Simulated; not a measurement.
Relaxed bulk BiTe:

```
CELL_PARAMETERS angstrom
0.00000 3.23327 3.23327
3.23327 0.00000 3.23327
3.23327 3.23327 0.00000
ATOMIC_POSITIONS crystal
Bi 0.00000 0.00000 0.00000
Te 0.50000 0.50000 0.50000
```

Miller indices refer to the conventional cell of Fm-3m (No. 225), a = 6.467 Å, b = 6.467 Å, c = 6.467 Å, α = 90.00°, β = 90.00°, γ = 90.00°.

The (111) slab of 7 planes, 11.2 Å thick with 15 Å of vacuum as cut; outer planes Te (top) and Te (bottom).

Theory: DFT r2SCAN, scalar-relativistic, plane waves, PAW. Settings: cutoff 500 eV, Γ-centred mesh 9×9×1 on the computed 7-atom cell, Gaussian smearing of 0.10 eV; no spin polarisation. The cell repeats along c with a dipole correction in the vacuum.

The slab isn't stoichiometric (Bi3Te4), so its surface energy depends on the chemical potentials; it is given with the excess atoms taken from the element's standard state, a limit at which the compound may itself be unstable, so the figure can be too low. The work function read from the bulk's Fermi level differs by 0.41 eV, so the slab's middle doesn't match the bulk reference (too thin, or relaxed to another structure or magnetic state). The slab's middle planes relax by over 3 % too, so it holds no bulk-like region.

Results for the relaxed slab:

For the relaxed slab, the surface energy with the excess atoms taken from the elements is -0.39 J/m² and the work function is 4.36 eV.

Relaxation lowers the energy by 0.232 J/m² a face; the largest move is 0.200 Å.

```
plane (bottom to top) atoms spacing to next, bulk (Å) relaxed (Å) change (%)
                    1     Te                      1.867        1.538       -17.6
                    2     Bi                      1.867        2.085       +11.7
                    3     Te                      1.867        1.778        -4.8
                    4     Bi                      1.867        1.778        -4.8
                    5     Te                      1.867        2.085       +11.7
                    6     Bi                      1.867        1.538       -17.6
                    7     Te
```

Spin-orbit coupling is left out, which matters for the bands of heavy elements.

Time and hardware: 6 of the runs behind this (inputs of 2 to 7 atoms) took 3.5 s to 4.2 min of wall time each (median 44 s), on one thread of Arm Neoverse V2 or Intel Xeon 6975P-C (Granite Rapids), where recorded. For example: r2SCAN single point (2 runs, 2 to 7 atoms), 3.5 to 50 s each; r2SCAN cell relaxation (2 atoms), 38 s; r2SCAN relaxation (7 atoms), 4.2 min. Launch command of the longest: `dft run input.yaml --threads 1 --pin off --max-ram 2560MiB --backend cpu --events-out ev --progress --plain --runs-dir out`. This isn't a like-for-like benchmark. Some hosts were shared with other jobs. The program was a development build.
